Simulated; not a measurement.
## BaGaGeH: stiffness from a series of strains

```yaml
crystal:
  lattice:
    - [4.37580, 0.00000, 0.00000]
    - [-2.18790, 3.78955, 0.00000]
    - [0.00000, 0.00000, 5.26870]
  atoms:
    - { symbol: Ba, position: [0.33333, 0.66667, 0.00000] }
    - { symbol: Ga, position: [0.00000, 0.00000, 0.55060] }
    - { symbol: Ge, position: [0.66667, 0.33333, 0.44630] }
    - { symbol: H, position: [0.00000, 0.00000, 0.88300] }
```

Atom numbers follow the list: Ba1, Ga2, Ge3, H4.

The cell comes from COD entry 4124024, which wasn't checked; take it as a given geometry.

No spin–orbit coupling, which matters for the heavy atoms here.

These are results of DFT, PBEsol, all-electron LAPW, scalar-relativistic, not measurements.

The runs use a Γ-centred 8×8×6 k mesh, Fermi–Dirac smearing of 0.02 eV, basis error target 1 meV/atom, no spin polarisation.

The strain is applied along the Cartesian axes of the cell as listed (the other components stay zero). Fractional coordinates are held (clamped ions).

σ is the change of stress from the unstrained cell, whose pressure is -2.72 GPa (positive in compression); in σ tension is positive, so slopes are stress–strain coefficients at that pressure.

Only quantities that a quadratic follows smoothly over the whole series are listed; rougher ones are left out.

```csv
εzz,σzz (GPa),σxx (GPa)
-0.0200,-1.41,-0.33
0.0000,0.00,0.00
0.0100,0.60,0.15
0.0200,1.18,0.29
```

Task: Fit the series and read off the stiffness at zero strain.

Result: Least-squares fits y = p0 + p1 x + p2 x² to the rows give σzz (GPa): p1 = 64.6, p2 = -270; σxx (GPa): p1 = 15.5, p2 = -50. So C33 = 65 GPa and C13 = 15 GPa, for these axes.

Task: One run, at εzz = -0.0100, is withheld. Predict its row.

Result: The fits give -0.68, -0.16; the run gave -0.67, -0.16.

Time and hardware: 5 timed runs behind this (inputs of 4 atoms) needed 2.4 to 2.9 min of wall time each (median 2.5 min), on one thread of Arm Neoverse V2. Launch command: `dft run input.yaml --threads 1 --pin off --max-ram 4096MiB --backend cpu --events-out ev --progress --plain --runs-dir out`. The hosts were shared with other jobs. The program was a development build.
